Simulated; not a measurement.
MnSe:

```
Se Mn
1.0
     0.00000    2.73429    2.73429
     2.73429    0.00000    2.73429
     2.73429    2.73429    0.00000
Se Mn
1 1
Cartesian
  2.7343 2.7343 2.7343
  0.0000 0.0000 0.0000
```

The cell is a database's computed one.

| Quantity | Value |
| --- | --- |
| Program | unnamed code |
| Task | relaxation of cell and atoms |
| Functional | PBE |
| Potentials or basis | built-in PAW |
| Cutoff | 420 eV (not typed: the program's choice for these potentials) |
| k mesh | 8 × 8 × 8 |
| Occupations | fermi-dirac, width 0.05 eV |
| Spin | collinear spin, ferromagnetic start |
| Starting moments | [0.0, 4.0] μB |

At the start: volume 20.44 Å³/atom.

Task: Where does the relaxation end?

Result: It ends after 5 steps and the volume is 19.60 Å³/atom (-4.1 %); space group Fm-3m (No. 225, to 0.05 Å); moment 4.67 μB per cell.

Step by step:
| step | energy change (eV) | largest force (eV/Å) | volume (Å³) |
| --- | --- | --- | --- |
| 1 | 0.0000 | 0.0000 | 40.89 |
| 2 | -0.0141 | 0.0000 | 38.91 |
| 3 | -0.0145 | 0.0000 | 39.24 |
| 4 | -0.0145 | 0.0000 | 39.21 |
| 5 | -0.0141 | 0.0000 | 39.21 |

Final structure:
```cif
data_structure
_symmetry_space_group_name_H-M 'P 1'
_symmetry_Int_Tables_number 1
_cell_length_a 3.8132
_cell_length_b 3.8132
_cell_length_c 3.8132
_cell_angle_alpha 60.000
_cell_angle_beta 60.000
_cell_angle_gamma 60.000
_cell_volume 39.21
loop_
_atom_site_label
_atom_site_type_symbol
_atom_site_fract_x
_atom_site_fract_y
_atom_site_fract_z
_atom_site_occupancy
Se1 Se 0.50000 0.50000 0.50000 1
Mn1 Mn 0.00000 0.00000 0.00000 1
```

Caveat: the plane-wave basis is chosen anew once the cell has moved, so the energies of steps on either side of that aren't comparable; a cell with one magnetic atom can't hold antiferromagnetic order, which such compounds often take.

Run time: the PBE cell relaxation behind this (2 atoms in its input) needed 8.7 s of wall time on 2 threads of Arm Neoverse V1, with a peak memory of 0.34 GiB. Launch command: `dft run input.yaml --threads 2 --pin off --max-ram 5632MiB --backend cpu --events-out ev --progress --plain --runs-dir out`. The host was shared with other jobs. The program was a development build.
